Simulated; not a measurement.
## Polymorphs of ZnSb

Level of theory: DFT PBE, scalar-relativistic, plane waves, PAW. All cells share a 420 eV cutoff and Γ-centred k meshes spaced at most 0.3 Å⁻¹ (0.19 for metals, 2π included).

Temperature and zero-point effects are left out. The comparison covers the computed candidates alone. For metals, differences of a few meV/atom aren't resolved. Spin–orbit coupling is left out. No run is spin-polarised.

| # | started from | space group | atoms | V (Å³/atom) | ΔE (meV/atom) | gap on mesh (eV) |
| --- | --- | --- | --- | --- | --- | --- |
| 1 | database cell | Pbca (No. 61) | 16 | 25.2 | 0 | 0.17 |
| 2 | GeS type, changed | Immm (No. 71) | 2 | 22.4 | 130 | 0.00 |

The lowest structure: Space group Pbca (No. 61), orthorhombic, a = 6.283 Å, b = 7.816 Å, c = 8.216 Å. Zn is coordinated by 4 Sb at 2.69–2.92 Å and 1 Zn at 2.72 Å; around Sb lie 4 Zn at 2.69–2.92 Å and 1 Sb at 2.84 Å. Its energy against the elements is -0.028 eV/atom. The zero of energy is the lowest elemental structures computed at the same level; no fitted shifts are applied.

Space group Pbca (No. 61). a = 6.283 Å, b = 7.816 Å, c = 8.216 Å, α = 90.00°, β = 90.00°, γ = 90.00°
```
atom  site  symmetry       x       y       z
  Zn    8c         1  0.4592  0.1066  0.8730
  Sb    8c         1  0.1415  0.0829  0.1095
```

The second: Space group Immm (No. 71), orthorhombic, a = 3.174 Å, b = 5.047 Å, c = 5.590 Å. Around Zn lie 2 Sb at 2.79 Å, 4 Sb at 2.98 Å and 2 Zn at 3.17 Å; Sb is coordinated by 2 Zn at 2.79 Å, 4 Zn at 2.98 Å and 2 Sb at 3.17 Å.

Problem. At what pressure would number 2, the only denser structure, take over if both were incompressible?

Solution. ΔE/ΔV is 130 meV/atom over 25.22 − 22.39 Å³/atom, about 7.4 GPa. This crude estimate ignores compression.

Cost: 6 of the runs behind this (inputs of 2 to 16 atoms) took 10 s to 25 min of wall time each (median 39 s), on 1 to 2 threads of various Arm Neoverse and Intel Xeon processors (where recorded). Launch command of the longest: `dft run input.yaml --threads 1 --pin off --max-ram 2560MiB --backend cpu --events-out ev --progress --plain --runs-dir out`. Some hosts were shared, and the program was a development build.
